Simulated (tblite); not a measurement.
## ZrSeS: one setting at a time in tblite

Simulated with tblite 0.8.0. This is a test of settings. The cell began as a database structure and was relaxed with r2SCAN+rVV10 in plane waves (unnamed code). It may be hypothetical. All runs are without spin polarisation.

The symmetry is P3m1 (No. 156, trigonal); conventional cell a = 3.731 Å, c = 6.027 Å, 24.22 Å³ an atom. Around Zr lie 3 S at 2.56 Å and 3 Se at 2.69 Å; around Se lie 3 Zr at 2.69 Å; around S lie 3 Zr at 2.56 Å.

The base run uses GFN1-xTB on a cluster of 54 atoms.

```python
import json
from ase import Atoms
from ase.build import make_supercell
from ase.units import Bohr, GPa, Hartree
from tblite.interface import Calculator

atoms = Atoms(['Zr', 'Se', 'S'],
              cell=[[3.73077057, 0.0, 0.0], [-1.86538528, 3.23094209, 0.0], [0.0, 0.0, 6.02703982]],
              scaled_positions=[[0.666666667, 0.333333333, 0.012778227], [0.333333333, 0.666666667, 0.744094355], [0.0, 0.0, 0.243127428]],
              pbc=True)
cluster = make_supercell(atoms, [[3, 0, 0], [0, 3, 0], [0, 0, 2]])
calc = Calculator('GFN1-xTB', cluster.numbers, cluster.positions / Bohr, lattice=cluster.cell[:] / Bohr, periodic=cluster.pbc)
calc.set('temperature', 0.02 / Hartree)
calc.set('max-iter', 150)
res = calc.singlepoint()
levels = res.get('orbital-energies') * Hartree
nv = round(res.get('orbital-occupations').sum() / 2)
cells = len(cluster) // len(atoms)
out = {'energy_per_cell': res.get('energy') * Hartree / cells, 'homo': levels[nv - 1], 'lumo': levels[nv],
       'stress': (-res.get('virial') * Hartree / cluster.get_volume() / GPa).tolist(), 'charges': res.get('charges')[:len(atoms)].tolist(), 'electrons': 2 * nv / cells}
json.dump(out, open('results.json', 'w'))
for key, value in out.items():
    print(key, value)
```

Command: `python run.py`. It took 3.3 s on 1 thread of Arm Neoverse V2, with other jobs on the host, peak memory 0.12 GiB.

It converged with a gap of 0.51 eV and a pressure of -1.50 GPa (positive in compression). xTB was fitted to molecules, so gaps, charges and pressures of solids can be far off.

Each further run moved one setting: mixer-damping (damping of the charge mixer); temperature (electronic temperature in eV); method (Hamiltonian); charge (charge of the whole cluster); cluster (size of the cluster in conventional cells). Changes are from the base run, which isn't itself converged in every setting; energies of another Hamiltonian, functional, basis or charge aren't compared, and those at a high electronic temperature are mostly its entropy term.

```json
{"setting": "mixer-damping = 0.7", "how it ended": "converged", "gap change (eV)": "0.00", "energy change (meV/atom)": "0.0", "pressure change (GPa)": "0.00", "time (s)": "3.6"}
{"setting": "temperature = 0.1", "how it ended": "converged", "gap change (eV)": "0.04", "energy change (meV/atom)": "-3.5", "pressure change (GPa)": "-0.06", "time (s)": "3.6"}
{"setting": "method = IPEA1-xTB", "how it ended": "converged", "gap change (eV)": "0.79", "energy change (meV/atom)": "–", "pressure change (GPa)": "0.41", "time (s)": "3"}
{"setting": "charge = 2.0 (poor on purpose)", "how it ended": "converged", "gap change (eV)": "–", "energy change (meV/atom)": "–", "pressure change (GPa)": "–", "time (s)": "3.6"}
{"setting": "cluster = 1x1x1 (poor on purpose)", "how it ended": "converged", "gap change (eV)": "-0.33", "energy change (meV/atom)": "3031.9", "pressure change (GPa)": "17.81", "time (s)": "0.68"}
{"setting": "cluster = 4x4x3", "how it ended": "converged", "gap change (eV)": "-0.01", "energy change (meV/atom)": "-13.2", "pressure change (GPa)": "-0.27", "time (s)": "21"}
```

mixer-damping = 0.7 changes nothing that matters here.

Spin-orbit coupling is left out.
